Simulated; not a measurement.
Work and stress of cleavage in Ti2C

All numbers below come from DFT PBEsol, scalar-relativistic, plane waves, PAW. Settings: plane waves to 420 eV, k-mesh 17×17×4 (Γ-centred), Gaussian smearing 0.15 eV. No spin polarisation. Energies are free energies at this smearing, counted from the undisturbed cell; pressure is positive in compression.

The starting cell (relaxed at this level; it needn't be the usual structure):

```
CELL_PARAMETERS angstrom
-3.05281 0.00000 0.00000
-1.52640 -2.64381 0.00000
0.00000 0.00000 14.31823
ATOMIC_POSITIONS crystal
Ti 0.66667 0.66667 0.24585
Ti 0.00000 0.00000 0.91252
Ti 0.33333 0.33333 0.57918
Ti 0.66667 0.66667 0.75422
Ti 0.00000 0.00000 0.42088
Ti 0.33333 0.33333 0.08755
C 0.66667 0.66667 0.50003
C 0.00000 0.00000 0.16670
C 0.33333 0.33333 0.83337
```

The cut lies on the cell's a–b face, a (0 0 1) plane (indices in the standard cell, whose axes needn't be the Cartesian ones shown) of area 8.07 Å², between layers 2.51 Å apart. Vector c is lengthened by d along the normal with the atoms' Cartesian places fixed: one unrelaxed cut a cell. The traction is positive where the two halves pull on each other.

| d (Å) | energy (J/m²) | traction (GPa) |
| --- | --- | --- |
| -0.30 | 0.29 | -21.3 |
| -0.15 | 0.07 | -9.3 |
| 0.00 | 0.00 | -0.1 |
| 0.25 | 0.14 | 10.6 |
| 0.50 | 0.49 | 16.7 |
| 0.75 | 0.95 | 19.4 |
| 1.00 | 1.44 | 19.7 |
| 1.50 | 2.35 | 16.1 |
| 2.00 | 3.04 | 11.3 |
| 3.00 | 3.74 | 3.3 |
| 4.50 | 3.91 | 0.2 |
| 6.00 | 3.92 | 0.0 |

Q: What are the work of separation and the cleavage stress, and do they fit the universal binding curve?

A: The energy levels off near W ≈ 3.92 J/m² (the traction is down to 0.0 GPa), the energy of the two unrelaxed faces, 1.96 J/m² each on average. The largest sampled traction is 19.7 GPa at d = 1.00 Å, and a parabola through it and its two neighbours peaks at σ_max ≈ 19.8 GPa, d ≈ 0.94 Å. The curve E = W[1 − (1 + d/ℓ)exp(−d/ℓ)] peaks in traction at d = ℓ with σ_max = W/(eℓ); with 1 J/m² per Å = 10 GPa this W and σ_max give ℓ = 0.73 Å. A parabola through that curve at the same three d peaks at 0.55 Å, against 0.94 Å here, so the traction peaks further out than on that curve. Real crystals break at far lower stress, because cracks concentrate it, and on the plane of lowest W, which needn't be this one.

The cut is rigid; relaxing the faces lowers these energies and usually the stresses.

In a metal these slopes depend on the k mesh and the smearing.

Cost: 12 runs of about 7.7 core-minutes in all, on Arm Neoverse V2 (shared hosts).